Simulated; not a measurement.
Crystal: MnSe.

```
Se Mn
1.0
     0.00000    2.91000    2.91000
     2.91000    0.00000    2.91000
     2.91000    2.91000    0.00000
Se Mn
1 1
Direct
  0.75000 0.75000 0.75000
  0.00000 0.00000 0.00000
```

Base run:

```yaml
Program: an electronic-structure code
Functional: PBEsol
Potentials_or_basis: all-electron LAPW, non-relativistic
Cutoff: 285 eV (chosen from the basis error)
Basis_error_allowed: 0.001 eV/atom
k_mesh: 8 × 8 × 8
Occupations: fermi-dirac, width 0.05 eV
Spin: collinear spin, ferromagnetic start
Starting_moments: "[0.0, 4.0] μB"
```

Its results: pressure 0.3 GPa; net moment 4.87 μB per cell; site moments Se +0.11; Mn +4.34 μB.

Question: The run is repeated on the same cell with these changes: potentials or basis from all-electron LAPW, non-relativistic to all-electron LAPW, inner shells corrected to Dirac's equation. What comes out?

Answer: Pressure -0.3 GPa; net moment 4.87 μB per cell; site moments Se +0.10; Mn +4.35 μB.

Caveats: a cell with one magnetic atom can't hold antiferromagnetic order, which such compounds often take; relativity is left out, which matters for the heavier elements (some runs).

Of two timed runs behind this (PBEsol band structure; inputs of 2 atoms), the shorter took 49 s of wall time and the longer 53 s, on 2 threads of Intel Xeon at 2.5 GHz (Skylake/Cascade Lake). The hosts were shared, so the times are rough. The program was a development build.
